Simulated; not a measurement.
# Convergence of Cu₃Sn with the k-point mesh

Theory: DFT PBE, scalar-relativistic, plane waves, PAW.

```xyz
8
Lattice="4.3118 -0.0094 -0.0400 -0.0120 5.5984 0.0646 -0.0438 0.0558 4.6611" Properties=species:S:1:pos:R:3 pbc="T T T"
Cu    2.0713   -0.0377    1.5287
Cu   -0.0478    2.8205    3.1469
Cu   -0.0322    1.3608    0.8027
Cu   -0.0297    4.2281    0.9088
Cu    2.0686    4.2397    3.9122
Cu    2.1105    1.3871    3.9106
Sn   -0.0174   -0.0243    3.1197
Sn    2.1006    2.8092    1.5239
```

```
plane-wave cutoff : 420 eV
occupation rule   : Gaussian smearing, 0.1 eV
spin treatment    : unpolarised
```

The atoms are held and the k-point mesh is swept. Energies are extrapolated to zero smearing and count from the reference run, 8×6×6. The cell was strained and its atoms displaced at random, so that forces don't vanish. The meshes are Γ-centred. Pressure is positive in compression.

Times are rough; the reference took 120 s on 2 threads of Intel(R) Xeon(R) Processor @ 2.50GHz (Skylake/Cascade Lake), on a shared host, peak memory 1.2 GiB.

**Question.** Tried: 1×1×1, 2×1×2, 2×2×2, 4×2×4, 4×4×4, 6×4×4, 8×6×6. From which k-point mesh on does the energy per atom stay within 100, 10 and 1 meV of the reference?

**Answer.** 2×1×2 for 100 meV, 4×2×4 for 10 meV, none but the reference for 1 meV. The reference itself isn't shown to be converged. At 4×2×4, where the energy is within 10 meV, force components still miss by up to 0.064 eV/Å, where the largest force is 0.881 eV/Å.

```csv
mesh,ΔE (meV/atom),P (GPa),largest change of a force component (eV/Å),irreducible points,wall time (s)
1×1×1,804,15.33,1.293,1,3.3
2×1×2,4.58,2.99,0.514,4,4.1
2×2×2,72.4,4.52,0.349,8,5.9
4×2×4,-9.35,4.96,0.064,20,19
4×4×4,-4.50,4.76,0.076,36,25
6×4×4,-1.56,5.12,0.102,52,48
8×6×6,0.00,4.97,0.000,148,120
```